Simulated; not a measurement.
Li5NbO5 — ¹⁷O NMR of the central transition

Cell: a Materials Project structure (computed, not necessarily an observed phase), atoms as given.

Space group C2/c (No. 15); a = 5.7530, b = 9.3946, c = 9.0920 Å, β = 104.54°.

```
site  Wyckoff  site symmetry       x       y       z
 Li1       8f              1  0.3686  0.3272  0.4387
 Li2       8f              1  0.6608  0.8841  0.0423
 Li3       4e              2  0.5000  0.1720  0.2500
  Nb       4e              2  0.5000  0.5878  0.2500
 O13       8f              1  0.6550  0.6712  0.1055
 O14       8f              1  0.3162  0.1130  0.4114
 O17       4e              2  0.5000  0.3863  0.2500
```

One atom of each set is listed; the run and its k-mesh use a cell of 22 atoms with edges of 5.51, 5.51, 9.09 Å.

The numbers come from a DFT calculation (r2SCAN, plane waves and PAW, scalar-relativistic, 500 eV cutoff, Γ-centred 4×4×3 k-points, Fermi–Dirac smearing 0.02 eV).

¹⁷O has I = 5/2 and Q = -25.58 mb (Pyykkö 2018); at 28.2 T its Larmor frequency is ν₀ = 162.8 MHz. Only the quadrupole interaction is simulated: positions count from each site's isotropic chemical shift, and J coupling is left out, as are shift anisotropy and dipolar coupling, which fast spinning averages.

Question: Give C_Q, η, the quadrupolar product P_Q = |C_Q|(1 + η²/3)^½, the second-order isotropic shift and the breadth of the pattern (fast magic-angle spinning) for each O site.

Answer: 

| site | first shell | C_Q (MHz) | η | P_Q (MHz) | δ_QIS (ppm) | breadth (kHz) |
| --- | --- | --- | --- | --- | --- | --- |
| O13 | 1 Nb at 1.93 Å, 4 Li at 1.94–2.09 Å | -1.24 | 0.93 | 1.41 | -0.448 | 0.162 |
| O14 | 5 Li at 2.01–2.19 Å, 1 Nb at 2.04 Å | -0.745 | 0.57 | 0.784 | -0.139 | 0.0525 |
| O17 | 1 Nb at 1.89 Å, 5 Li at 2.01–2.35 Å | 0.409 | 0.01 | 0.409 | -0.0379 | 0.0133 |

δ_QIS = −(ν_Q²/30ν₀²)[I(I+1) − 3/4](1 + η²/3) × 10⁶ ppm with ν_Q = 3|C_Q|/[2I(2I−1)]; it falls as 1/B₀² in ppm, and the breadth as 1/B₀ in kHz.

At this cell the r2SCAN pressure is -6 GPa, so with r2SCAN the cell would shrink if it were relaxed. The entry's cell may itself be off. The largest force is 0.9 eV/Å, so the atoms aren't at the calculated equilibrium and relaxing them would move these values. Without spin–orbit coupling (the program notes it for Nb) the gradients can shift by some per cent, and by up to a factor of two, as the program warns.

Cost: the run behind this (22 atoms in its input) took 40 s of wall time on one thread of Intel Xeon Platinum 8488C (Sapphire Rapids). The command was `dft run input.yaml --threads 1 --pin off --max-ram 2560MiB --backend cpu --events-out ev --progress --plain --runs-dir out`. The host was shared, and the program was a development build.
